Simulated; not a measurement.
# Energy ranking of Bi2S3 structures

The calculation used DFT PBE, scalar-relativistic, plane waves, PAW. All cells share a 420 eV cutoff and Γ-centred k meshes spaced at most about 0.3 Å⁻¹ (about 0.25 or finer for metals, 2π included). No spin polarisation.

Energies over the elements count from the elements' standard structures at the same level, with no fitted energy shifts.

Temperature and zero-point effects are left out. Only the structures computed here compete, so a lower one can exist. Weakly bound directions are ill-defined at this level, which has no dispersion term (Pnma, P-3m1), and this can change margins and order among such cells. These runs have no spin–orbit coupling, which can matter for Bi. Kohn–Sham gaps at this level usually fall short of measured ones. The missing spin–orbit coupling can work the other way here. The zero gap of Pn-3m may come from the functional, which often closes small gaps. The reference form of S is held partly by dispersion forces, which this level lacks.

Invented guesses and database cells were relaxed alike, and ends that match in structure were merged. ΔE counts from the first row. Coordination counts S atoms around Bi (those within 1.25 times the shortest such distance or 1.15 times the sum of covalent radii; a plus sign parts nearer from farther groups; a slash parts the counts of unlike sites). The ends were matched against large subsets of the Crystallography Open Database and the Materials Project, so a missing match doesn't prove that a structure is unreported.

| # | reached from | type and space group | atoms | Å³/atom | coordination | ΔE (meV/atom) | gap on mesh (eV) | in databases |
| --- | --- | --- | --- | --- | --- | --- | --- | --- |
| 1 | a Materials Project cell | Pnma (No. 62) | 20 | 26.6 | Bi 5/3+3 | 0 | 1.38 | Materials Project, matches COD |
| 2 | Mg2Sb3 type (P-3m1) | P-3m1 (No. 164) | 5 | 29.6 | Bi 3+3 | 4 | 1.07 | no match |
| 3 | Ni3S2 type (R32) | R32 (No. 155) | 5 | 30.5 | Bi 3+3 | 136 | 0.95 | no match |
| 4 | Cu3Se2 type (P-42_1m) | P-42_1m (No. 113) | 10 | 25.0 | Bi 4+2 | 162 | 0.20 | no match |
| 5 | Mg3P2 type (Pn-3m) | Pn-3m (No. 224) | 10 | 29.6 | Bi 6 | 330 | 0.00 | no match |

The lowest: Space group Pnma (No. 62), orthorhombic, a = 11.838 Å, b = 4.020 Å, c = 11.189 Å. Bi on its first site has 3 S at 2.69–2.71 Å and 3 S at 3.05–3.09 Å; Bi on its second site is surrounded by 3 S at 2.62–2.76 Å and 2 S at 2.99 Å; S on its first site has 1 Bi at 2.62 Å and 4 Bi at 2.99–3.09 Å; S on its second site is surrounded by 2 Bi at 2.69 Å and 1 Bi at 3.05 Å; S on its third site is surrounded by 3 Bi at 2.71–2.76 Å. Its energy over the elements is −0.362 eV/atom. It is a structure that the Crystallography Open Database (COD) lists.

```cif
data_structure
_symmetry_space_group_name_H-M 'Pnma'
_symmetry_Int_Tables_number 62
_cell_length_a 11.8383
_cell_length_b 4.0195
_cell_length_c 11.1892
_cell_angle_alpha 90.000
_cell_angle_beta 90.000
_cell_angle_gamma 90.000
_cell_volume 532.43
loop_
_atom_site_label
_atom_site_type_symbol
_atom_site_symmetry_multiplicity
_atom_site_Wyckoff_symbol
_atom_site_fract_x
_atom_site_fract_y
_atom_site_fract_z
_atom_site_occupancy
Bi1 Bi 4 c 0.02086 0.25000 0.32700 1
Bi2 Bi 4 c 0.15428 0.75000 0.03245 1
S1 S 4 c 0.45310 0.75000 0.37014 1
S2 S 4 c 0.12235 0.75000 0.44603 1
S3 S 4 c 0.71000 0.25000 0.30969 1
```

The second: Space group P-3m1 (No. 164), trigonal, a = 4.056 Å, c = 10.402 Å. Bi is surrounded by 3 S at 2.75 Å and 3 S at 3.00 Å; around S on a site of symmetry 3m lie 3 Bi at 2.75 Å; around S on a site of symmetry -3m lie 6 Bi at 3.00 Å. Counting S atoms around Bi, the first has Bi 5/3+3 and the second has Bi 3+3. Cells relaxed within their symmetry can be saddle points.

```xyz
5
Lattice="4.0558 0.0000 0.0000 -2.0279 3.5124 0.0000 0.0000 0.0000 10.4018" Properties=species:S:1:pos:R:3 pbc="T T T"
Bi    0.0000    2.3416    1.8789
Bi    2.0279    1.1708    8.5229
S     0.0000    2.3416    7.0876
S     2.0279    1.1708    3.3142
S     0.0000    0.0000    0.0000
```

Some structure types and database cells were kept out of the candidates from the start, so a known form may be missing.
